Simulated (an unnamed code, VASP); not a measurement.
Mg2Ge in VASP and in the unnamed code

INCAR

```
  ALGO = Fast
  EDIFF = 1E-6
  ENCUT = 520
  GGA = PS
  ISIF = 2
  ISMEAR = 0
  LASPH = True
  LCHARG = True
  LELF = True
  LREAL = False
  LVHAR = True
  LWAVE = False
  NBANDS = 27
  NELM = 80
  PREC = Accurate
  SIGMA = 0.1
```

The input KPOINTS:

```
k-points
0
Gamma
  6 6 6
```

File POSCAR:

```
Mg2Ge
1.0
    0.0000000000      4.0270320000      4.0270320000
    4.0270320000      0.0000000000      4.0270320000
    4.0270320000      4.0270320000      0.0000000000
Ge Mg
2 4
Direct
    0.7500000000      0.7500000000      0.7500000000
    0.5000000000      0.5000000000      0.5000000000
    0.1250000000      0.1250000000      0.6250000000
    0.1250000000      0.6250000000      0.1250000000
    0.6250000000      0.1250000000      0.1250000000
    0.1250000000      0.1250000000      0.1250000000
```

The input input.yaml:

```yaml
crystal:
  lattice:
    - [0.0, 4.027032, 4.027032]
    - [4.027032, 0.0, 4.027032]
    - [4.027032, 4.027032, 0.0]
  atoms:
    - { symbol: Ge, position: [0.75, 0.75, 0.75] }
    - { symbol: Ge, position: [0.5, 0.5, 0.5] }
    - { symbol: Mg, position: [0.125, 0.125, 0.625] }
    - { symbol: Mg, position: [0.125, 0.625, 0.125] }
    - { symbol: Mg, position: [0.625, 0.125, 0.125] }
    - { symbol: Mg, position: [0.125, 0.125, 0.125] }
hamiltonian:
  xc: pbesol
  pseudopotentials: { kind: paw }
kpoints:
  mp_grid: { grid: [6, 6, 6] }
scf:
  occupations: { method: gaussian, width: 0.1 }
output:
  forces: true
  stress: true
  eigenvalues: true
```

The cell comes from a database or a generator and needn't be the stable form of this composition.

Alike in both runs: task single point; functional PBEsol; k mesh 6 × 6 × 6; occupations gaussian, width 0.1 eV; no spin polarisation.

```csv
,VASP,unnamed code
version,VASP 6.6.1,unnamed code
potentials or method,"VASP PAW PBE potentials, release 64 (Ge_d, Mg)",unnamed-code PAW
plane-wave cutoff (eV),520,420
valence electrons in the cell,36,68
```

```csv
,VASP,unnamed code,unnamed code less VASP
gap on the k mesh at the Fermi level (eV),none,none,-
pressure (GPa),-1.4,-1.4,+0.02
```

A gap of «none» marks a metal or a gap that the smearing closes. With one functional, cell and mesh, what is left measures potentials, basis and numerics. The two sets of potentials don't hold the same shells in valence.

Caveats: the PAW data sets were made with another functional, which shifts forces and pressure a little (VASP); the PAW data sets come from PBE, with cores solved anew for the run's functional, which leaves a small shift of forces and pressure (unnamed code).

Run times:

- unnamed code: 2.4 s of wall time on 2 threads of an Intel Xeon Platinum 8175M (Skylake/Cascade Lake), started by `dft run input.yaml --threads 2 --pin off --max-ram 5632MiB --backend cpu --events-out ev --progress --plain --runs-dir out`.

Each run was timed once on a host shared with other jobs, which can slow it. A time includes anything else that the run computed. The unnamed code was a development build.
